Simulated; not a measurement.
**Structures of YBrO: which is lowest?**

Plane-wave DFT with scalar-relativistic PAW potentials, cutoff 420 eV, Γ-centred meshes chosen by cell and gap, Gaussian smearing with energies taken to zero width. Every cell was relaxed (cell and atoms) in a run of its own, within the symmetry of its start. Functional: PBEsol.

Relaxed structures (starts from databases or built by putting these elements on another compound's sites):
A. R-3m, 6 atoms in the computed cell, a = 3.797 Å, c = 30.483 Å; sites (symmetry × multiplicity) Y 3m × 6, Br 3m × 6, O 3m × 6; start: database
B. P4/nmm, 6 atoms in the computed cell, a = 3.804 Å, c = 8.449 Å; sites (symmetry × multiplicity) Y 4mm × 2, Br 4mm × 2, O -4m2 × 2; start: database

Q: Rank them by energy. Could pressure change the order?

A:
```tsv
structure	group	E − E(lowest) (meV/atom)	V (Å³/atom)	gap on mesh (eV)
B	P4/nmm	0.0	20.37	4.41
A	R-3m	6.2	21.15	3.55
```

B is lowest, 6 meV/atom under A. The lowest is also the densest of these, so pressure wouldn't bring one of the others in at first order. Other structures may lie lower than all of these, and vibrations aren't counted.

Each cell of YBrO holds layers, and where no dispersion correction was added their binding is poorly described.

Cost: of two timed runs behind this (PBEsol cell relaxation; inputs of 6 atoms), the shorter needed 11 s of wall time and the longer 17 s, on 4 threads of AMD EPYC 9R14 (Zen 4) or Arm Neoverse V1. The hosts were shared, so the times are rough. The program was a development build.
